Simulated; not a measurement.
Write the native input for the program that does the following.

* Task: single point
* Functional: RPBE
* Potentials or basis: built-in PAW
* Cutoff: 420 eV (not typed: the program's choice for these potentials)
* k mesh: 7 × 7 × 7
* Occupations: methfessel-paxton, width 0.025 eV
* Spin: no spin polarisation

KNbO3:

```
Nb K O
1.0
     3.99600    0.00000    0.00000
     0.00000    3.99600    0.00000
     0.00000    0.00000    4.06300
Nb K O
1 1 3
Cartesian
  1.9980 1.9980 2.0315
  0.0000 0.0000 0.0731
  0.0000 1.9980 2.1940
  1.9980 0.0000 2.1940
  1.9980 1.9980 0.1788
```

Measurements of this composition are mostly on another form, of space group No. 38.

These files were run (other wordings do the same):

input.yaml

```yaml
crystal:
  lattice:
    - [3.996, 0.0, 0.0]
    - [0.0, 3.996, 0.0]
    - [0.0, 0.0, 4.063]
  atoms:
    - { symbol: Nb, position: [0.5, 0.5, 0.5] }
    - { symbol: K, position: [0.0, 0.0, 0.018] }
    - { symbol: O, position: [0.0, 0.5, 0.54] }
    - { symbol: O, position: [0.5, 0.0, 0.54] }
    - { symbol: O, position: [0.5, 0.5, 0.044] }
hamiltonian:
  xc: rpbe
  pseudopotentials: { kind: paw }
kpoints:
  mp_grid: { grid: [7, 7, 7] }
scf:
  occupations: { method: methfessel_paxton, width: 0.025 }
output:
  forces: true
  stress: true
  eigenvalues: true
```

Potentials or basis: built-in PAW.

Command:

```console
$ dft run input.yaml --threads 2 --pin off --max-ram 5120MiB --backend cpu --events-out ev --progress --plain --runs-dir out
```

It gave:

```yaml
Pressure: 7.4 GPa
Largest_force: 0.123 eV/Å
Band_gap_on_the_k_mesh: 1.71 eV, indirect (least direct gap 2.46 eV)
```

Caveat: odd divisions of the mesh miss points on the zone boundary, where band edges often lie, so the gap on the mesh can be too wide; the pressure holds a Pulay correction of +0.5 GPa for the finite cutoff; the PAW data sets come from PBE, with cores solved anew for the run's functional, which leaves a small shift of forces and pressure.

Run time: 3.5 s on 2 threads of Arm Neoverse V1, with other jobs on the host, peak memory 0.38 GiB.
